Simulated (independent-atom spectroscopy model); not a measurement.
Microprobe k-ratios of LiAuI₄

Material: LiAuI₄, density 5.953 g/cm³ (from a cell in the Crystallography Open Database). Simulated microprobe data: single-scattering Monte Carlo (8000 tracks, Dirac elastic cross sections, Joy-Luo stopping), k-ratios against notional pure-element standards, absorption on the way out, no fluorescence or Coster-Kronig feeding. H to Be give no line.

Input settings:

```yaml
task: "epma"
elements: ["Li", "Au", "I"]
counts: [1, 1, 4]
density: 5.953   # g/cm^3
beam_energy: 10.0   # keV
take_off_angle: 40   # deg
```

Beam 10 keV at normal incidence, take-off angle 40°.

```csv
line,mass share (%),k-ratio,k / mass fraction,escaping fraction,mean depth (nm)
Au Mα,27.7,0.239,0.86,0.82,150
I Lα,71.3,0.709,0.99,0.94,120
```

Run: 0.41 s of CPU time on 1 thread of Intel(R) Xeon(R) Processor @ 2.60GHz (shared host), peak memory 0.87 GiB. The time includes the standards where they had not yet been cached.
